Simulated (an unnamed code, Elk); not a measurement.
Deep levels in GaP

```
CELL_PARAMETERS angstrom
0.00000 2.72525 2.72525
2.72525 0.00000 2.72525
2.72525 2.72525 0.00000
ATOMIC_POSITIONS crystal
Ga 0.00000 0.00000 0.00000
P 0.75000 0.75000 0.75000
```

Atom numbers follow the list: Ga1, P2.

The cell is COD entry 9008846, as deposited and not checked against the literature; nothing was relaxed.

These are results of DFT, PBE, all-electron APW+lo, Dirac cores, scalar-relativistic bands (Elk 11.2.3 with local patches), not measurements.

Numerical set-up: a Γ-centred 10×10×10 k mesh, Fermi–Dirac smearing of 0.0272 eV, R·Kmax = 8 on the mean sphere radius, lmax = 10, no spin polarisation; local orbitals for empty d or f shells were added to the species files; the unnamed code's LAPW agrees with Elk's plain run of this crystal within 0.15 eV in the gap (where the two part, Elk's levels and gaps are left out).

Levels are Kohn–Sham eigenvalues in eV below the valence-band top. Cores are solved by the Dirac equation on point nuclei, without Breit or QED terms; the bands are scalar-relativistic. These are initial-state values: measured binding energies are usually larger (except deep s levels of the heaviest atoms), while splittings and shifts carry over better.

Ga1 (sphere radius 2.14 bohr, 29.17 e inside): 1s 10222.2, 2s 1257.04, 2p1/2 1112.18, 2p3/2 1084.52, 3s 143.32, 3p1/2 96.51, 3p3/2 92.88
P2 (sphere radius 1.96 bohr, 12.67 e inside): 1s 2077.6, 2s 167.76, 2p1/2 118.84, 2p3/2 117.93

Problem. What are the spin–orbit splittings of the core shells of Ga1?

Solution. 2p 27.7 eV, 3p 3.6 eV.

Shifts from these values (positive: deeper below the valence-band top) under changes of the run:

```csv
change,Ga1 1s (eV),Ga1 3p3/2 (eV),P2 1s (eV),P2 2p3/2 (eV)
functional PBEsol,-8.81,?,-3.81,?
volume scaled by 0.9405,+0.05,+0.09,-0.03,+0.01
volume scaled by 0.94,+0.05,+0.09,-0.04,+0.01
volume scaled by 0.98,+0.01,+0.03,-0.01,0.00
volume scaled by 1.01,-0.01,-0.01,+0.01,0.00
volume scaled by 1.04,-0.02,-0.04,+0.03,0.00
volume scaled by 0.96,+0.03,+0.05,-0.02,+0.01
volume scaled by 0.99,+0.01,+0.01,-0.01,0.00
volume scaled by 1.02,-0.01,-0.02,+0.01,0.00
volume scaled by 1.06,-0.03,-0.06,+0.04,0.00
```

Problem. Fill in "Ga1 3p3/2 (eV)" for the row "functional PBEsol".

Solution. -0.17.

Problem. What belongs in the row "functional PBEsol", column "P2 2p3/2 (eV)"?

Solution. -0.09.

Wall time of the runs with 2 atoms in the input: unnamed code, 25 s. They ran on one thread of Arm Neoverse N1 or Arm Neoverse V1 (where recorded). Some hosts were shared, so the times are rough. The unnamed code was a development build.
